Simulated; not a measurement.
**4 guesses for Al4C3 and where they end**

All numbers below come from an electronic-structure code, DFT PBE, scalar-relativistic, plane waves, PAW. Settings: cutoff 420 eV, Γ-centred meshes spaced at most about 0.3 Å⁻¹, and about 0.25 Å⁻¹ or finer for metals (2π included), Gaussian smearing. No spin polarisation in the final relaxations.

Each guess was relaxed in cell and atoms at zero pressure, within the symmetry of its start. These are static total energies at zero pressure. Coordination counts C atoms around Al (those within 1.25 times the shortest such distance or 1.15 times the sum of covalent radii, 1.27 where that leaves under three; a plus sign parts nearer from farther groups; the shortest distance is added where it exceeds 1.18 times the sum of covalent radii; a slash parts the counts of unlike sites).

```csv
guess,made from,start group,V start (Å³/atom),end group,V end (Å³/atom),coordination at the end,gap on mesh (eV),E over the lowest end (meV/atom)
1,random cell,P-62m,16.6,P-62m,23.0,Al 2/1+2,0,1272
2,a cell as deposited in COD,R-3m,11.4,R-3m,11.7,Al 1+3/3+1,1.33,0
3,random cell,Im-3m,17.3,Im-3m,11.0,Al 6,0,1228
4,random cell,Cmmm,16.5,?,?,?,?,?
```

Guess 4 as it starts:

```cif
data_structure
_symmetry_space_group_name_H-M 'P 1'
_symmetry_Int_Tables_number 1
_cell_length_a 4.5716
_cell_length_b 4.5716
_cell_length_c 5.8899
_cell_angle_alpha 90.000
_cell_angle_beta 90.000
_cell_angle_gamma 110.627
_cell_volume 115.20
loop_
_atom_site_label
_atom_site_type_symbol
_atom_site_fract_x
_atom_site_fract_y
_atom_site_fract_z
_atom_site_occupancy
Al1 Al 0.34394 0.34394 0.50000 1
Al2 Al 0.65606 0.65606 0.50000 1
Al3 Al 0.00000 0.50000 0.50000 1
Al4 Al 0.50000 0.00000 0.50000 1
C1 C 0.50000 0.50000 0.81370 1
C2 C 0.50000 0.50000 0.18630 1
C3 C 0.00000 0.00000 0.00000 1
```

Q: Predict the end of this guess and its energy over the lowest end.

A: It ends in space group Cmmm (No. 65), with a = 6.639 Å, b = 11.883 Å, c = 2.794 Å, 15.7 Å³/atom and no gap. It lies 1.11 eV/atom over the lowest end, above guess 2 and below guess 3. Counting C atoms around Al, this end has Al 2+2/12 from 3.5 Å and the lowest (guess 2) has Al 1+3/3+1. This end holds C–C chains (shortest 1.37 Å); in the lowest (guess 2) the shortest C–C distance is 3.18 Å.

Space group Cmmm (No. 65). a = 6.639 Å, b = 11.883 Å, c = 2.794 Å, α = 90.00°, β = 90.00°, γ = 90.00°
```tsv
atom	site	symmetry	x	y	z
Al	4h	2mm	0.1907	0.0000	0.5000
Al	4f	..2/m	0.2500	0.2500	0.5000
C	4l	mm2	0.5000	0.0000	0.7545
C	2a	mmm	0.0000	0.0000	0.0000
```

Formation energies are uncorrected and refer to the elements' standard structures at the same level.

Q: Is the lowest end bound against the elements?

A: Yes: its formation energy is −0.089 eV/atom. It lies below the elements, which doesn't yet make it stable against other compounds or structures.

Kohn–Sham gaps at this level usually fall short of measured ones. A magnetic state wasn't ruled out in cells without spin, among them Cmmm. The reference form of C is held partly by dispersion forces, which this level lacks. Cells relaxed within their symmetry can be saddle points. Some types were kept out of the candidates beforehand, so the set may lack a known form.

Run times: 4 of the runs behind this (PBE cell relaxation; inputs of 7 atoms) took 40 s to 5.5 min of wall time each, on one thread of AMD EPYC (Zen 3). Launch command: `dft run input.yaml --threads 1 --pin off --max-ram 2560MiB --backend cpu --events-out ev --progress --plain --runs-dir out`. The hosts were shared, so the times are rough. The program was a development build.
